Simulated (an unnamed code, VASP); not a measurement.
# Ce8O15 (doubly charged O vacancy hop in CeO2) in two plane-wave programs, part 2 of 2

One calculation is typed for both programs; each brings its own data sets. How far apart do they land? The cell is taken from a series of runs on this material, whose earlier steps may have relaxed, scaled, displaced or heated it; both programs get it as it stands.

VASP 6.6.1 and the unnamed code.

So far: The starting structure; VASP: single point, HSE06.

## 3. The unnamed code: single point, HSE06

Level of this step: the unnamed code beside VASP: Kohn-Sham DFT, plane waves, HSE06 (unnamed code).

The unnamed code runs on its default PAW (the set named soft_2) files.

The same cell, functional, mesh and smearing now go to the unnamed code.

input.yaml reads:

```yaml
crystal:
  lattice:
    - [0.0, 5.46416282, 5.46416282]
    - [5.46416282, 0.0, 5.46416282]
    - [5.46416282, 5.46416282, 0.0]
  atoms:
    - { symbol: Ce, position: [0.000889125, 0.000883682, 0.005958059] }
    - { symbol: O, position: [0.125695777, 0.126073023, 0.121255439] }
    - { symbol: Ce, position: [-0.001923066, -0.001889823, 0.490280324] }
    - { symbol: O, position: [0.249751334, 0.249591918, 0.51448219] }
    - { symbol: O, position: [0.373523434, 0.373906446, 0.873234341] }
    - { symbol: Ce, position: [0.001198171, 0.498294001, -0.00142632] }
    - { symbol: O, position: [0.132410563, 0.619040042, 0.12703698] }
    - { symbol: O, position: [0.368045008, 0.878919773, 0.381405461] }
    - { symbol: Ce, position: [-0.017613387, 0.517158709, 0.496993932] }
    - { symbol: O, position: [0.128523652, 0.624488111, 0.615733469] }
    - { symbol: O, position: [0.370263334, 0.876488468, 0.871736792] }
    - { symbol: Ce, position: [0.498216796, 0.001275843, -0.001488234] }
    - { symbol: O, position: [0.619000253, 0.132236689, 0.12677873] }
    - { symbol: O, position: [0.878868023, 0.367902698, 0.381812287] }
    - { symbol: Ce, position: [0.517027631, -0.017473974, 0.496950965] }
    - { symbol: O, position: [0.624420338, 0.128396646, 0.616142892] }
    - { symbol: O, position: [0.876431319, 0.370100223, 0.871470518] }
    - { symbol: Ce, position: [0.500963041, 0.501026178, -0.012750413] }
    - { symbol: O, position: [0.610357414, 0.609777076, 0.138153984] }
    - { symbol: O, position: [0.879382256, 0.879612833, 0.367522716] }
    - { symbol: Ce, position: [0.499055105, 0.499020744, 0.507714668] }
    - { symbol: O, position: [0.61993976, 0.620171181, 0.6261092] }
    - { symbol: O, position: [0.889545003, 0.888970396, 0.862197248] }
total_charge: 2
basis:
  ecutwfc: 420
  xc_grid: 2
hamiltonian:
  xc: hse06
kpoints:
  mp_grid: { grid: [1, 1, 1] }
scf:
  occupations: { method: fermi_dirac, width: 0.01 }
  max_iter: 120
output:
  forces: true
```

The run is started by

```
$ dft run input.yaml --threads 4 --pin off --max-ram 14131MiB --backend cpu --events-out ev --progress --plain --runs-dir out
```

Numbers of over 12 decimals in the logs are rounded to 6 here.

Output:

```text
band count auto-derived: 162 (N_el = 184.0; filled up to band 92; 115 by the electrons, moments and atoms)
exact exchange: scf.exx.singularity resolves to wigner_seitz, which cuts the screened interaction at the faces of the exchange supercell's Wigner-Seitz cell, so that each pair interacts once, at the shortest of its separations (the periodic images that this leaves out come, for a point-like exchange hole, to about 0.132 eV on a filled level). The cut falls within the interaction's reach, and what an exchange supercel [...]
Engine: dft, aarch64-unknown-linux-gnu
Pseudopotentials: kind: paw
Pseudopotential: Ce, paw, valence charge 12, recommended cutoff 420 eV (normal), Ce.paw
Pseudopotential: O, paw, valence charge 6, recommended cutoff 420 eV (normal), O.paw
Functional definition: HSE06
  parameter a = 0.25
  parameter omega = 0.11/bohr
  exchange = pbe_x - a*pbe_x_sr(omega) + a*exact_x_sr(omega)
  correlation = pbe_c
Crystal: 23 atoms, lattice volume = 326.288 Å³
Basis set: ecut = 420 eV, 6375 PW (Γ), exchange–correlation on 108×108×108 points (8 copies of the dense FFT grid, shifted against one another)
Bands: 162, of which v1, the nominal top of the filled ones, is band 92 counted from 1 (91 counted from 0)
Symmetry: 1 space group operations
Space group: P1 (ITA 1), of the structure as read, at distance tolerance 6.9e-5 Å
k-points: 1
Non-local potential: Ce, projectors of the file, l = 0: 3, l = 1: 2, l = 2: 2, l = 3: 3
Non-local potential: O, projectors of the file, l = 0: 2, l = 1: 2, l = 2: 1
PAW form: soft (Blöchl's): semilocal exchange-correlation on the pseudo side does not see the compensation charge
PAW frozen core: Ce, regenerated for the run's functional, and the local potential with it (the file was generated under x = pbe(κ = 0.804, μ = 0.219515), c = pbe(β = 0.066725))
PAW frozen core: O, regenerated for the run's functional, and the local potential with it (the file was generated under x = pbe(κ = 0.804, μ = 0.219515), c = pbe(β = 0.066725))
PAW one-centre angular grid: Ce, 590 points (default); XC on 64 Gauss nodes
PAW one-centre angular grid: O, 110 points (default); XC on 96 Gauss nodes
Initial density: superposition of atomic densities (neutral atoms scaled as one to the charged cell's electrons: chi_scale 0, normalization atom), corrected by the library's trained network
Initial wavefunctions: pseudopotential atomic-orbital guess
Functional: x = pbe(κ = 0.804, μ = 0.219515), c = pbe(β = 0.066725), warm-up for x = pbe(κ = 0.804, μ = 0.219515) + 0.25 (exact − pbe) at short range (hse, ω = 0.207870 Å⁻¹), c = pbe(β = 0.066725); HSE06 as pw.x's `hse` composes it (authors' and Libxc's form: `xc: wpbeh`)
SCF iter   1: F=—  HF=-61181.998623 eV  |F-HF|=—  |Δ(HF+E_count)|=         —  Δρ=4.00e-2  dr2=4.93e0  ethr=1.77e-3  ⟨swp⟩=5.0  Hψ=683  notcnv=0
preconditioner: auto → none  [insulator: Δε(μ)=2.526 eV  Ē_g=11.411 eV  σ=0.010 eV  W_gap=1.00  n_scr=64 (ndim 8)  ℏωp=26.6 eV  f_vac=0.035  D(μ)=0.00/eV (n_scr^D=0)]
SCF iter   2: F=—  HF=-61187.964723 eV  |F-HF|=—  |Δ(HF+E_count)|=    5.97e0  Δρ=1.75e-1  dr2=1.23e2  ethr=1.77e-3  ⟨swp⟩=6.0  Hψ=570  notcnv=0  recentre
SCF iter   3: F=—  HF=-61181.618586 eV  |F-HF|=—  |Δ(HF+E_count)|=    6.35e0  Δρ=2.73e-2  dr2=2.58e0  ethr=1.77e-3  ⟨swp⟩=6.0  Hψ=578  notcnv=0
SCF iter   4: F=—  HF=-61181.307519 eV  |F-HF|=—  |Δ(HF+E_count)|=   3.11e-1  Δρ=1.34e-2  dr2=5.38e-1  ethr=1.40e-3  ⟨swp⟩=4.0  Hψ=329  notcnv=0
iter 5 solved again at ethr=1.30e-5 eV; its pass at ethr=2.93e-4 eV (dr2=2.39e-2 eV) is discarded
SCF iter   5: F=—  HF=-61181.257217 eV  |F-HF|=—  |Δ(HF+E_count)|=   5.03e-2  Δρ=4.04e-3  dr2=2.37e-2  ethr=1.30e-5  ⟨swp⟩=8.0  Hψ=786  notcnv=0
SCF iter   6: F=—  HF=-61181.262731 eV  |F-HF|=—  |Δ(HF+E_count)|=   5.51e-3  Δρ=4.11e-3  dr2=8.11e-2  ethr=1.29e-5  ⟨swp⟩=5.0  Hψ=504  notcnv=0
SCF iter   7: F=—  HF=-61181.258254 eV  |F-HF|=—  |Δ(HF+E_count)|=   4.48e-3  Δρ=2.85e-3  dr2=3.97e-2  ethr=1.29e-5  ⟨swp⟩=5.0  Hψ=461  notcnv=0
[...]
Frozen-core exchange: fock
SCF iter   1: F=—  HF=-61207.845048 eV  |F-HF|=—  |Δ(HF+E_count)|=         —  Δρ=6.31e-2  dr2=1.67e1  ethr=1.10e-7  ⟨swp⟩=11.0  Hψ=1127  notcnv=0
preconditioner: auto → none  [insulator: Δε(μ)=5.419 eV  Ē_g=14.886 eV  σ=0.010 eV  W_gap=1.00  n_scr=64 (ndim 8)  ℏωp=26.6 eV  f_vac=0.055  D(μ)=0.00/eV (n_scr^D=0)]
SCF iter   2: F=—  HF=-61209.800503 eV  |F-HF|=—  |Δ(HF+E_count)|=    1.96e0  Δρ=1.15e-1  dr2=5.12e1  ethr=1.10e-7  ⟨swp⟩=13.0  Hψ=956  notcnv=0  recentre
[...]
SCF 2 stopped early in 11 iterations: F = -61204.043157 eV  dr2 = 7.97e-5
  Residual-converged pass: ⟨swp⟩=5.0  Hψ=439  notcnv=0  max |occ|·‖R‖ = 6.0e-6 eV (tolerance 6.7e-6 eV)  dr2=8.25e-5  dr2_onsite=6.55e-6  max |Δocc| = 0.0e0
hybrid outer 1: dexx = +3.163e-1 eV, tail = 9.52e-4 eV
Exchange kernel: α = 0.2500, screened, ω = 0.2079 Å⁻¹, Wigner–Seitz truncation, v(0) = 691.6588 eV·Å³, q-mesh 1×1×1, nearest image of the exchange supercell L = 7.73 Å, pair-density grid 32×32×32, without the augmentation charges, whose exchange is taken in its separable form (sized by the pseudopotential files, 45×45×45 at the most)
Frozen-core exchange: fock
[...]
preconditioner: auto → none  [insulator: Δε(μ)=3.667 eV  Ē_g=13.539 eV  σ=0.010 eV  W_gap=1.00  n_scr=64 (ndim 8)  ℏωp=26.6 eV  f_vac=0.057  D(μ)=0.00/eV (n_scr^D=0)]
[...]
SCF iter   4: F=—  HF=-61204.039383 eV  |F-HF|=—  |Δ(HF+E_count)|=   3.51e-6  Δρ=8.46e-5  dr2=3.48e-5  ethr=7.49e-9  ⟨swp⟩=3.0  Hψ=324  notcnv=0  recentre
SCF iter   5: F=—  HF=-61204.039378 eV  |F-HF|=—  |Δ(HF+E_count)|=   5.21e-6  Δρ=3.54e-5  dr2=4.70e-6  ethr=7.49e-9  ⟨swp⟩=5.0  Hψ=294  notcnv=0
SCF iter   6: F=—  HF=-61204.039377 eV  |F-HF|=—  |Δ(HF+E_count)|=   5.64e-7  Δρ=1.13e-5  dr2=9.42e-7  ethr=2.30e-9  ⟨swp⟩=3.0  Hψ=297  notcnv=0
SCF iter   7: F=—  HF=-61204.039379 eV  |F-HF|=—  |Δ(HF+E_count)|=   1.97e-6  Δρ=1.87e-5  dr2=1.68e-6  ethr=2.91e-10  ⟨swp⟩=5.0  Hψ=435  notcnv=0
SCF iter   8: F=—  HF=-61204.039379 eV  |F-HF|=—  |Δ(HF+E_count)|=   3.07e-7  Δρ=3.08e-6  dr2=4.87e-8  ethr=2.91e-10  ⟨swp⟩=3.0  Hψ=291  notcnv=0
SCF iter   9: F=—  HF=-61204.039379 eV  |F-HF|=—  |Δ(HF+E_count)|=   3.52e-8  Δρ=2.89e-6  dr2=3.31e-8  ethr=2.18e-11  ⟨swp⟩=6.0  Hψ=420  notcnv=0
SCF iter  10: F=-61204.039379 eV  HF=-61204.039379 eV  |F-HF|=3.03e-9  |Δ(HF+E_count)|=   4.97e-9  Δρ=1.32e-6  dr2=4.23e-9  ethr=1.61e-11  ⟨swp⟩=3.0  Hψ=262  notcnv=0
SCF 3 converged in 10 iterations: F = -61204.039379 eV  dr2 = 4.23e-9
  Residual-converged pass: ⟨swp⟩=4.0  Hψ=351  notcnv=0  max |occ|·‖R‖ = 1.3e-6 eV (tolerance 1.5e-6 eV)  dr2=4.82e-9  dr2_onsite=8.81e-10  max |Δocc| = 0.0e0
hybrid outer 2: dexx = +2.647e-5 eV, tail = 6.56e-7 eV, Δε = 9.81e-3 eV (about 3.12e-4 eV left of the loop's levels), ΔF = 5.57e-3 eV/Å (tail 1.38e-3)
Exchange kernel: α = 0.2500, screened, ω = 0.2079 Å⁻¹, Wigner–Seitz truncation, v(0) = 691.6588 eV·Å³, q-mesh 1×1×1, nearest image of the exchange supercell L = 7.73 Å, pair-density grid 32×32×32, without the augmentation charges, whose exchange is taken in its separable form (sized by the pseudopotential files, 45×45×45 at the most)
Frozen-core exchange: fock
SCF iter   1: F=—  HF=-61204.039381 eV  |F-HF|=—  |Δ(HF+E_count)|=         —  Δρ=7.14e-6  dr2=1.95e-7  ethr=1.78e-9  ⟨swp⟩=8.0  Hψ=355  notcnv=0
preconditioner: auto → none  [insulator: Δε(μ)=3.677 eV  Ē_g=13.546 eV  σ=0.010 eV  W_gap=1.00  n_scr=64 (ndim 8)  ℏωp=26.6 eV  f_vac=0.057  D(μ)=0.00/eV (n_scr^D=0)]
SCF iter   2: F=—  HF=-61204.039381 eV  |F-HF|=—  |Δ(HF+E_count)|=   2.60e-8  Δρ=2.68e-6  dr2=5.01e-8  ethr=9.78e-11  ⟨swp⟩=3.0  Hψ=266  notcnv=0
SCF iter   3: F=-61204.039381 eV  HF=-61204.039381 eV  |F-HF|=1.43e-9  |Δ(HF+E_count)|=   4.16e-9  Δρ=7.84e-7  dr2=3.48e-9  ethr=1.91e-11  ⟨swp⟩=4.0  Hψ=282  notcnv=0
SCF 4 converged in 3 iterations: F = -61204.039381 eV  dr2 = 3.48e-9
  Residual-converged pass: ⟨swp⟩=4.0  Hψ=350  notcnv=0  max |occ|·‖R‖ = 2.5e-6 eV (tolerance 2.7e-6 eV)  dr2=3.98e-9  dr2_onsite=4.68e-10  max |Δocc| = 0.0e0
hybrid outer 3: dexx = +9.585e-9 eV, tail = 7.96e-9 eV, Δε = 2.16e-4 eV (about 4.90e-5 eV left of the loop's levels), ΔF = 6.25e-5 eV/Å (tail 2.04e-4)
hybrid SCF converged: 3 outer / 24 inner (+11 warm-up), last move |dexx| = 9.59e-9 eV, tail = 7.96e-9 eV
Stability not checked: this state was not tested for a lower state beside it, because the functional holds exact exchange (a hybrid, or Hartree-Fock), whose exchange loop this test does not read (fock_operator; see scf.lower_state_search)
Free energy (F): -61204.039381 eV
Frozen-core exchange: fock
Harris-Foulkes:  -61204.039381 eV  (|F-HF|=1.43e-9)
Internal energy: -61204.039381 eV  (E = F + TS)
E sigma→0 (E₀):  -61204.039381 eV
Fermi energy:    11.335527 eV
--- Per-component energies (eV) ---
  E_band       = -252.346392
  E_kinetic    = 5766.787220
  E_local      = -7600.934058  (includes V_loc(G=0)·N_el)
  E_nonlocal   = 72.323658
  E_hartree    = 2734.797294
  E_xc         = -2376.359407
  E_vxc        = -2771.930335  (∫ρ·V_xc dr)
  E_exx        = -486.461033  (= α·E_x^exact, valence–valence)
  E_paw        = -46218.881689  (= ΣΔE_a)
  E_vpaw       = -215.303178  (= ΣTr[D̂ρ^β])
  E_aug_tail   = 0.035800  (compensation charges beyond the density's cutoff)
  E_ewald      = -13093.831070
  E_core_change = -1.516061  (= ΣΔE_core)
  E_smearing   = -0.000000  (= −TS)
  E_closure    = -0.000034  (closes the sum)
  E_deformation_potential = 43.237207  (in the stress; not in F)
  Σ components = -61204.039381   (vs F -61204.039381, Δ=-7.28e-12)
--- Forces (eV/Å), atoms counted from 1 ---
  atom   1  Ce     0.19934586     0.19455017    -0.09815881
  atom   2  O      0.03777173     0.04343646     0.03525553
  atom   3  Ce    -0.20599232    -0.20193147    -0.09938884
  atom   4  O     -0.02926242    -0.04187451    -0.00181884
  atom   5  O     -0.05974626    -0.05376680    -0.03750495
  atom   6  Ce    -0.18738467     0.19004999    -0.00342567
  atom   7  O      0.02758166     0.04884812     0.07509930
  atom   8  O     -0.00697295    -0.08095481    -0.09362225
  atom   9  Ce    -0.05000127     0.03537945    -0.00232236
  atom  10  O      0.03114105     0.07933115     0.11359004
  atom  11  O     -0.03186869    -0.03256949    -0.10922921
  atom  12  Ce     0.19481658    -0.18262100    -0.00348332
  atom  13  O      0.05290237     0.02961414     0.08107122
  atom  14  O     -0.08165764    -0.00952687    -0.08759995
  atom  15  Ce     0.02434754    -0.04595115    -0.00270926
  atom  16  O      0.07839951     0.02952200     0.11955105
  atom  17  O     -0.02928856    -0.02934401    -0.10335853
  atom  18  Ce    -0.19762685    -0.19305503     0.12243331
  atom  19  O      0.08210361     0.07641660    -0.04721590
  atom  20  O     -0.04052307    -0.03833841    -0.00542885
  atom  21  Ce     0.20579656     0.20026523     0.09152424
  atom  22  O      0.05478970     0.05688958     0.00736266
  atom  23  O     -0.06867456    -0.07437272     0.04938129
  max |Σ_I F_I| component: 3.38e-6 eV/Å
--- Band table (eV) ---
  k-point 0: bands = [... 88 lower, 9.1026, 9.1311, 9.3426, 9.5005, 13.1774]
  guard bands above this table: 69 of the run's 162 bands. The solve was not asked for them (output.publish_guard_bands: true or output.eigenvalues: true publishes all)
```

Wall time 26 s (4 threads of Arm Neoverse V1, shared host); peak memory 0.8 GiB.

In the SCF lines HF is the Harris–Foulkes energy and dr2 the Hartree energy of the density residual, in eV; the loop may stop once dr2 is under the threshold and the program's other checks hold. Hψ counts applications of the Hamiltonian.

## 4. Comparison

Known differences besides the potentials themselves: exact exchange at q = 0 is treated differently, which shows on coarse meshes; VASP keeps PBE cores, the unnamed code makes them for the functional; the cutoff is 420 eV in the unnamed code and 520 eV in VASP (PREC = Accurate, projectors in real space); VASP takes a coarser grid for exact exchange (PRECFOCK = Fast). Total energies have different zeros and are not compared.

Compared:

| quantity | unnamed code | VASP | difference |
| --- | --- | --- | --- |
| gap on the k mesh (eV) | 3.677 | 3.707 | -0.031 |

Forces on 9 of the 23 atoms, those with the largest forces and the largest differences (eV/Å; atoms numbered as in POSCAR):

| atom | unnamed code x, y, z | VASP x, y, z |
| --- | --- | --- |
| Ce1 | 0.199, 0.195, -0.098 | 0.180, 0.176, -0.090 |
| Ce2 | -0.206, -0.202, -0.099 | -0.185, -0.181, -0.086 |
| Ce3 | -0.187, 0.190, -0.003 | -0.173, 0.177, -0.004 |
| Ce4 | -0.050, 0.035, -0.002 | -0.015, 0.001, -0.003 |
| Ce5 | 0.195, -0.183, -0.003 | 0.181, -0.169, -0.004 |
| Ce6 | 0.024, -0.046, -0.003 | -0.011, -0.010, -0.003 |
| Ce7 | -0.198, -0.193, 0.122 | -0.179, -0.174, 0.111 |
| Ce8 | 0.206, 0.200, 0.092 | 0.185, 0.179, 0.080 |
| O18 | 0.078, 0.030, 0.120 | 0.078, 0.033, 0.119 |

The forces differ by 12 meV/Å r.m.s., which is 13.2 % of the r.m.s. force of 0.092 eV/Å (both taken over all components). A gap on the mesh is an upper bound, since the band edges may lie between its points. The cell carries a charge of +2 e against a uniform background, so its pressure also hangs on how the neutralising background is counted, and in a defect's cell a gap may be the spacing between its levels.

## 5. Summary of results

| Quantity | Value |
| --- | --- |
| r.m.s. force difference (single point, HSE06) | 12 meV/Å |

**Reading.** The r.m.s. force difference is 12 meV/Å (single point, HSE06), at about the 12 meV/Å picked in this series as the mark of a large difference. What causes the difference of the single point, HSE06 pair stays open here. How closely two codes agree says nothing of how well the functional describes the real material.

[Lines on the potential files, build, host, timing and source positions are cut from VASP's logs without a mark.]

[Logs are printed without paths, hosts, clocks, repeated set-up lines and the standing remarks that a program may print on its own settings, such as how far it seeks lower states.]

[Hosts, paths, dates, database ids (printed as entryN), source tags and the programs' standing remarks are cut or masked in the printed files.]

[VASP runs that did not converge can be left out without a line of their own.]
